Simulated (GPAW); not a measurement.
Crystal: Nb3Au.

```xyz
8
Lattice="5.2150 0.0000 0.0000 0.0000 5.2150 0.0000 0.0000 0.0000 5.2150" Properties=species:S:1:pos:R:3 pbc="T T T"
Au    2.6075    2.6075    2.6075
Au    0.0000    0.0000    0.0000
Nb    0.0000    2.6075    1.3037
Nb    0.0000    2.6075    3.9112
Nb    2.6075    1.3037    0.0000
Nb    3.9112    0.0000    2.6075
Nb    2.6075    3.9112    0.0000
Nb    1.3037    0.0000    2.6075
```

Base run:

- Program: GPAW 26.7.0
- Functional: LDA
- Potentials or basis: the program's PAW data sets (release 1.2.1) made for this functional
- Cutoff: 600 eV
- Basis: pw
- k mesh: 5 × 5 × 5
- Occupations: fermi-dirac, width 0.05 eV
- Spin: no spin polarisation

Its results: band gap on the k mesh none (metal or under the smearing width); pressure -8.4 GPa.

**Question.** The run is repeated on the same cell with these changes: potentials or basis from the program's PAW data sets (release 1.2.1) made for this functional to the program's PAW data sets (release 1.2.1) made for this functional, other valence; valence electrons from 100 to 52. What comes out?

**Answer.** Band gap on the k mesh none (metal or under the smearing width); pressure -6.9 GPa.

Caveats: with these Cu and Au data sets, volumes or pressures lay over 1.5 % or 2 GPa off other programs in two to four cells of ten.

Of two timed runs behind this (LDA single point; inputs of 8 atoms), the shorter took 2 min of wall time and the longer 3.1 min, on one thread of Arm Neoverse V1. The hosts were shared with other jobs.
